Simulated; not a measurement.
All numbers below come from DFT PBE, scalar-relativistic, plane waves, PAW. Settings: cutoff 420 eV, Γ-centred meshes spaced at most about 0.3 Å⁻¹, and about 0.25 Å⁻¹ or finer for metals (2π included), Gaussian smearing. Collinear spin in cells that started with moments and kept them past the coarse steps, no spin elsewhere.

Temperature and zero-point effects are left out.

Two relaxed structures of ScAl₂:

A. (no spin)

```
CELL_PARAMETERS angstrom
3.05934 0.00000 0.00000
-1.52967 2.64947 0.00000
0.00000 0.00000 7.13551
ATOMIC_POSITIONS crystal
Sc 0.00000 0.00000 0.00000
Al 0.33333 0.66667 0.65701
Al 0.66667 0.33333 0.34299
```

B. (site moments Sc 0.4 (×2) μB)

```
CELL_PARAMETERS angstrom
3.15889 0.00000 0.00000
0.00000 4.21828 0.00000
0.00000 0.00000 10.25686
ATOMIC_POSITIONS crystal
Sc 0.50000 0.50000 0.50000
Sc 0.00000 0.00000 0.00000
Al 0.25000 0.25000 0.25000
Al 0.25000 0.75000 0.75000
Al 0.75000 0.25000 0.75000
Al 0.75000 0.75000 0.25000
```

**Question.** Which form is favoured at zero pressure, and by what margin per atom?

**Answer.** A is lower, by 0.33 eV/atom. A has Sc and Al ordered on fcc sites, space group P-3m1 (No. 164), 19.3 Å³/atom and no gap on its mesh; B has space group Pnnn (No. 48), 22.8 Å³/atom and no gap. Counting all near atoms (those within 1.25 times the shortest distance at each site), A has Sc 12, Al 12 and B has Sc 6, Al 8. Their magnetic states differ too. The denser one is the lower, and pressure would at first widen the difference. Both come from invented guesses. A third cell relaxed alike, in Fd-3m (a Materials Project cell), lies 0.41 eV/atom below the lower of the two.

The magnetic state reached may not be the lowest. Cells relaxed within their symmetry can be saddle points; a later kick test found a lower structure for ScAl2 P-3m1.

Some structure types and database cells were kept out of the candidates from the start, so a known form may be missing.

The preference for A over B follows packing. Bonding in a compound of Sc and Al is largely metallic, with some Sc d–Al p hybridisation, and gains from many close neighbours, which the open B framework gives up. The small Sc moments in B probably reflect d states narrowed by that openness, and are too weak to suggest that magnetism decides the order. Allowing spin in A could only lower its energy or leave it unchanged.

Neither cell is a candidate ground state, since the Fd-3m cell lies 0.41 eV/atom below A. This agrees with experiment, where ScAl₂ is a cubic Laves phase of the MgCu₂ type. Close packing on fcc sites suits atoms of similar size, whereas Sc is clearly larger than Al. The Laves arrangement gives Sc a roomier, more highly coordinated site and links the Al atoms into a tetrahedral network, which probably accounts for much of its advantage. The A–B margin therefore ranks two unfavourable arrangements and doesn't indicate that A could be made.

Run times: 3 of the runs behind this (PBE cell relaxation; inputs of 3 to 6 atoms) took 14 s to 2.4 min of wall time each, on one thread of Intel Xeon 6975P-C (Granite Rapids). Launch command: `dft run input.yaml --threads 1 --pin off --max-ram 2560MiB --backend cpu --events-out ev --progress --plain --runs-dir out`. The hosts were shared, and the program was a development build.
